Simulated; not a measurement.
## KEuS2, one cell by several methods

```
CELL_PARAMETERS angstrom
2.04905 1.18302 7.27373
-2.04905 1.18302 7.27373
0.00000 -2.36604 7.27373
ATOMIC_POSITIONS crystal
K 0.00000 0.00000 0.00000
Eu 0.50000 0.50000 0.50000
S 0.23536 0.23536 0.23536
S 0.76464 0.76464 0.76464
```

Atoms are numbered in the order listed.

Structure: COD 2105800, as refined from experiment and not relaxed.

Where the f shell is localised, expect the real compound to differ from this run without U.

Other magnetic orders may lie lower; this is the state that the run reached.

No spin–orbit coupling, which matters for the heavy atoms here.

All numbers are computed: DFT, PBE, PAW with the program's default frozen-core files, scalar-relativistic; DFT, PBE, all-electron PAW with datasets made for the crystal, scalar-relativistic; DFT, PBE, all-electron LAPW, scalar-relativistic.

For PAW: a Γ-centred 10×10×10 k mesh, Fermi–Dirac smearing of 0.03 eV, cutoff 420 eV, spin-polarised from start moments Eu2 7 μB. The crystal-made all-electron datasets (AE datasets) take a cutoff of 280 eV at this cell. LAPW targets a basis error of 1 meV/atom. The runs share mesh, smearing and spin set-up. Plane-wave (PAW) pressures include the program's estimate of the Pulay term.

Stress and pressure are positive in compression.

Levels count from the Fermi level.

```csv
quantity,PAW,AE datasets,LAPW
pressure (GPa),1.95,2.00,2.00
stress xx (GPa),2.17,2.23,2.23
stress zz (GPa),1.51,1.53,1.53
"force on S3, z (eV/Å)",0.062,0.067,0.067
moment of the cell (μB),6.000,6.000,6.000
highest filled spin-up level at F (eV),-0.338,-0.347,-0.347
lowest empty spin-up level at F (eV),0.035,0.032,0.032
highest filled spin-up level at Γ (eV),-0.397,-0.407,-0.407
lowest empty spin-up level at Γ (eV),0.432,0.437,0.437
highest filled spin-up level at L (eV),-0.006,-0.010,-0.010
lowest empty spin-up level at L (eV),2.848,2.861,2.861
```

PAW's pressure differs from the LAPW value by -0.05 GPa.

Run times: 3 timed runs behind this (inputs of 4 atoms) needed 88 s to 5.4 min of wall time each, on one thread (processor not recorded). The program was a development build.
